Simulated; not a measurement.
## ¹⁷O NMR of the central transition in ZnH₂O₂

Cell: a computed structure from the Materials Project (it need not be an observed phase).

Space group P2_12_12_1 (No. 19); a = 4.8734, b = 5.1919, c = 8.1078 Å.

| site | Wyckoff | site symmetry | x | y | z |
| --- | --- | --- | --- | --- | --- |
| Zn | 4a | 1 | 0.9346 | 0.1499 | 0.8742 |
| H5 | 4a | 1 | 0.6392 | 0.8571 | 0.7137 |
| H9 | 4a | 1 | 0.8056 | 0.4347 | 0.3868 |
| O13 | 4a | 1 | 0.8685 | 0.6097 | 0.4170 |
| O17 | 4a | 1 | 0.8097 | 0.8288 | 0.7783 |

One atom of each set is listed.

Computed with an electronic-structure code: DFT, PBE, plane waves and PAW, scalar-relativistic, 420 eV cutoff, Γ-centred 5×5×3 k-points, Fermi–Dirac smearing 0.02 eV.

¹⁷O has I = 5/2 and Q = -25.58 mb (Pyykkö 2018); at 23.5 T its Larmor frequency is ν₀ = 135.7 MHz. Only the quadrupole interaction is simulated: positions count from each site's isotropic chemical shift, and J coupling is left out, as are shift anisotropy and dipolar coupling, which fast spinning averages.

(1) Simulate the second-order pattern (fast magic-angle spinning, Gaussian broadening 0.2 kHz) of site O13 (1 H at 0.99 Å, 2 Zn at 1.96 Å; also 1 H at 1.70 Å).

Results:

(1) The calculation gives C_Q = -4.93 MHz and η = 0.86, so ν_Q = 0.739 MHz and the centre of gravity lies at -9.87 ppm (-1.34 kHz).

| offset (kHz) | height |
| --- | --- |
| -3.191 | 0 |
| -3.104 | 1 |
| -3.018 | 4 |
| -2.931 | 9 |
| -2.844 | 13 |
| -2.758 | 17 |
| -2.671 | 19 |
| -2.585 | 20 |
| -2.498 | 21 |
| -2.411 | 22 |
| -2.325 | 23 |
| -2.238 | 24 |
| -2.151 | 25 |
| -2.065 | 27 |
| -1.978 | 29 |
| -1.891 | 31 |
| -1.805 | 37 |
| -1.718 | 53 |
| -1.631 | 78 |
| -1.545 | 97 |
| -1.458 | 100 |
| -1.371 | 96 |
| -1.285 | 88 |
| -1.198 | 74 |
| -1.111 | 62 |
| -1.025 | 55 |
| -0.938 | 50 |
| -0.851 | 46 |
| -0.765 | 43 |
| -0.678 | 40 |
| -0.592 | 38 |
| -0.505 | 36 |
| -0.418 | 34 |
| -0.332 | 33 |
| -0.245 | 32 |
| -0.158 | 29 |
| -0.072 | 23 |
| 0.015 | 12 |
| 0.102 | 3 |
| 0.188 | 0 |

The largest force is 0.3 eV/Å, so the atoms aren't at the calculated equilibrium and relaxing them would move these values.

The run took 16 s of wall time (16 s of CPU time) and 0.63 GiB at its peak, on 1 thread of AMD EPYC 9R45 (Zen 5) (x86_64; 90 cores open to the job, memory cap 2.5 GiB, no GPU), a shared host with a load of 0.5 a core.
